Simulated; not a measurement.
Does relaxation matter for the field gradients of CsCa2Ta3O10?

Start: a structure deposited in the COD, taken as it stands.

Space group P4/mmm (No. 123); a = 3.8659, c = 15.2538 Å.

| site | Wyckoff | site symmetry | x | y | z |
| --- | --- | --- | --- | --- | --- |
| Cs | 1d | 4/mmm | 0.5000 | 0.5000 | 0.5000 |
| Ca | 2h | 4mm | 0.5000 | 0.5000 | 0.1460 |
| Ta4 | 1a | 4/mmm | 0.0000 | 0.0000 | 0.0000 |
| Ta5 | 2g | 4mm | 0.0000 | 0.0000 | 0.2788 |
| O7 | 4i | 2mm. | 0.0000 | 0.5000 | 0.2550 |
| O11 | 2g | 4mm | 0.0000 | 0.0000 | 0.1250 |
| O13 | 2g | 4mm | 0.0000 | 0.0000 | 0.3910 |
| O15 | 2f | mmm. | 0.0000 | 0.5000 | 0.0000 |

One atom of each set is listed.

Method: Kohn–Sham DFT, PBE, plane waves and PAW, scalar-relativistic, 420 eV cutoff, Γ-centred 5×5×2 k-points, Fermi–Dirac smearing 0.02 eV.

The largest force at the start is 4.0 eV/Å. Relaxing the ions at fixed cell moves them by 0.116 Å at most (atom 14, O) and 0.055 Å rms.

```csv
site,moved (Å),first shell before,first shell after,V_zz before (10²¹ V/m²),η before
Cs,0.000,8 O at 3.20 Å,8 O at 3.14 Å,0.65,0.00
Ca,0.042,12 O at 2.55–2.95 Å,12 O at 2.49–2.98 Å,0.80,0.00
Ta4,0.000,6 O at 1.91–1.93 Å,6 O at 1.93–1.96 Å,-18.90,0.00
Ta5,0.040,5 O at 1.71–1.97 Å,5 O at 1.79–1.98 Å,1.19,0.00
O7,0.046,"2 Ta at 1.97 Å, angle 159°","2 Ta at 1.98 Å, angle 154°",-2.31,0.82
O11,0.058,"2 Ta at 1.91–2.35 Å, angle 180°; also 4 Ca at 2.75 Å","2 Ta at 1.96–2.33 Å, angle 180°; also 4 Ca at 2.75 Å",-1.77,0.00
O13,0.116,1 Ta at 1.71 Å,1 Ta at 1.79 Å,-4.39,0.00
O15,0.000,"2 Ta at 1.93 Å, angle 180°","2 Ta at 1.93 Å, angle 180°",1.15,0.45
```

Task: What are V_zz and η after the relaxation?

Result: 

```tsv
site	V_zz after	η after	change of V_zz
Cs	4.08	0.00	+3.43
Ca	1.21	0.00	+0.41
Ta4	0.52	0.00	+19.42
Ta5	-3.89	0.00	-5.08
O7	-2.78	1.00	-0.47
O11	-0.29	0.00	+1.48
O13	-4.13	0.00	+0.26
O15	0.69	0.04	-0.46
```

The largest change of V_zz is on Ta4, from -18.90 to 0.52. Where |V_zz| stays above 0.1, η moves most on O15, from 0.45 to 0.04. V_zz changes sign on Ta4 (same axis), Ta5 (same axis). Forces this large mark an entry whose positions are poorly determined or wrongly transcribed.

Without spin–orbit coupling the gradients at and beside Ta can be off by some per cent, at some sites by more. With these PAW files V_zz is typically within 2 to 3 % of all-electron values, but misses above 10 % occur on Ta. The database entry as given showed forces above 3 eV/Å or a pressure above 30 GPa, though relaxing it moves no atom far.
After: At this cell the PBE pressure is 7 GPa, so with PBE the cell would grow if it were relaxed.

Run times: of two timed runs behind this (inputs of 16 atoms), the shorter took 30 s of wall time and the longer 74 s, on one thread of Arm Neoverse V1. Launch command: `dft run input.yaml --threads 1 --pin off --max-ram 2560MiB --backend cpu --events-out ev --progress --plain --runs-dir out`. The hosts were shared with other jobs. The program was a development build.
